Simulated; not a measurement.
The system is SiO2.

```
Si O
1.0
    -5.10850    3.97895    2.47825
     5.10850   -3.97895    2.47825
     5.10850    3.97895   -2.47825
Si O
4 8
Direct
  0.14340 0.89817 0.04157
  0.85660 0.10183 0.95843
  0.14340 0.60183 0.74523
  0.85660 0.39817 0.25477
  0.90569 0.90569 0.00000
  0.90569 0.40569 0.50000
  0.03390 0.70843 0.82547
  0.88296 0.20843 0.17453
  0.12464 0.73590 0.23008
  0.50582 0.89456 0.76992
  0.12464 0.39456 0.88874
  0.50582 0.23590 0.11126
```

* Program: an electronic-structure code
* Task: single point
* Functional: PBE
* Potentials or basis: built-in PAW
* Cutoff: 420 eV (not typed: the program's choice for these potentials)
* k mesh: 6 × 6 × 6
* Occupations: fermi-dirac, width 0.05 eV
* Spin: no spin polarisation

On this cell: pressure 3.0 GPa; largest force 0.410 eV/Å; band gap on the k mesh 5.73 eV, indirect (least direct gap 6.01 eV).

The same run follows on a disturbed copy (atoms moved at random, drawn with an rms of 0.05 Å):

```
CELL_PARAMETERS angstrom
-5.10850 3.97895 2.47825
5.10850 -3.97895 2.47825
5.10850 3.97895 -2.47825
ATOMIC_POSITIONS crystal
Si 0.14761 0.90299 0.04858
Si 0.85654 0.10382 0.96193
Si 0.14183 0.59638 0.73957
Si 0.84834 0.39405 0.24565
O 0.91008 0.90612 0.00004
O 0.89741 0.39635 0.49266
O 0.02957 0.70688 0.82282
O 0.87897 0.20335 0.17530
O 0.12114 0.73348 0.23198
O 0.51268 0.90001 0.76864
O 0.13055 0.39276 0.89807
O 0.51011 0.24361 0.11510
```

Question: What does the disturbed cell give?

Answer: The energy moves by +24.1 meV/atom; pressure 2.1 GPa; largest force 2.176 eV/Å; band gap on the k mesh 5.60 eV, indirect (least direct gap 5.88 eV).

Forces in eV/Å, atoms in the order of the input:
```
Si  -1.767 -0.630  0.164
Si  -1.676  0.804 -0.305
Si   0.901  0.251 -0.270
Si   0.442  2.081  0.397
O    1.342 -1.090 -0.090
O    0.534  0.803  0.383
O   -0.275  0.690  0.237
O    0.606  0.342 -0.267
O    0.081  0.158  0.581
O   -0.168 -0.587 -1.239
O   -0.140 -1.477  1.592
O    0.122 -1.345 -1.182
```

Stress tensor (GPa, compression positive):
```
 0.51 -0.26 -1.07
-0.26  2.79  1.42
-1.07  1.42  2.88
```

A k mesh can miss the band edges.

Time and hardware: of two timed runs behind this (PBE single point; inputs of 12 atoms), the shorter took 27 s of wall time and the longer 57 s, on 4 threads of Arm Neoverse N1. Launch command: `dft run input.yaml --threads 4 --pin off --max-ram 11264MiB --backend cpu --events-out ev --progress --plain --runs-dir out`. The hosts were shared, so the times are rough. The program was a development build.
